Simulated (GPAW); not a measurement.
# ZnNi in GPAW: convergence with plane-wave cutoff (eV)

Input of the first run (plane-wave cutoff (eV) 200); the others differ in this setting and in those tied to it:

The input run.py:

```python
from ase import Atoms
from ase.dft.bandgap import bandgap
from ase.io import write
from ase.units import GPa
from gpaw import GPAW, PW

atoms = Atoms(['Zn', 'Ni'],
              cell=[[2.9083, 0.0, 0.0],
                    [0.0, 2.9083, 0.0],
                    [0.0, 0.0, 2.9083]],
              scaled_positions=[[0.5, 0.5, 0.5],
                                [0.0, 0.0, 0.0]],
              pbc=True)
atoms.set_initial_magnetic_moments([0.0, 1.0])

calc = GPAW(mode=PW(200),
            xc='MGGA_X_R2SCAN+MGGA_C_R2SCAN',
            kpts={'size': (7, 7, 7), 'gamma': True},
            occupations={'name': 'fermi-dirac', 'width': 0.05},
            nbands=25,
            convergence={'density': 1e-05, 'energy': 1e-05},
            maxiter=100,
            txt='gpaw.txt')
atoms.calc = calc
energy = atoms.get_potential_energy()
forces = atoms.get_forces()
stress = atoms.get_stress()
calc.write('gs.gpw')
write('result.traj', atoms)
print(f'Energy: {energy:.6f} eV')
print('Forces (eV/A):')
print(forces.round(4))
print('Stress (GPa):', (stress / GPa).round(3))
print('Moments:', calc.get_magnetic_moments().round(3))
print('Fermi level:', round(calc.get_fermi_level(), 4), 'eV')
print(f'Gap: {bandgap(calc)[0]:.4f} eV, direct: {bandgap(calc, direct=True)[0]:.4f} eV')
```

Potentials or basis: GPAW PAW data sets (gpaw-data 1.2.1), pw.

Run with:

```sh
$ OMP_NUM_THREADS=1 python run.py
```

Hardware: 1 thread of Intel(R) Xeon(R) Platinum 8488C (Sapphire Rapids), on a shared host.

Task: The values tried are 200, 250, 300, 350, 400, 500, 600, 800, 1000, loosest first. From which on does the energy stay within 1 meV/atom of the tightest run that finished?

Result: From 600 on.

```
plane-wave cutoff (eV)  energy less the tightest run, at zero smearing (meV/atom)  pressure (GPa)  largest site moment (μB)  SCF cycles  CPU time (s)  peak memory (GiB)
                   200                                                     616.29          -36.19                      0.18          15            18               0.27
                   250                                                     318.77          -12.40                      0.19          15            21               0.27
                   300                                                     199.45          -12.95                      0.19          15            21               0.27
                   350                                                      98.71          -11.97                      0.19          15            27               0.28
                   400                                                      38.19           -9.88                      0.19          15            26               0.28
                   500                                                       3.85           -7.54                      0.19          15            31               0.29
                   600                                                       0.50           -7.13                      0.19          15            62                0.3
                   800                                                       0.13           -7.09                      0.19          15            53               0.31
                  1000                                                       0.00           -7.11                      0.19          15           130               0.35
```

Against the tightest run, the pressure stays within 0.1 GPa from 600 on; the largest site moment stays within 0.02 μB from 200 on. The tightest run that finished is the yardstick and may itself not be fully converged.

Caveat, for the tightest run too: the stock nickel data set gives pressures a few GPa off other programs; the PAW data sets were made with another functional, which shifts forces and pressure a little.
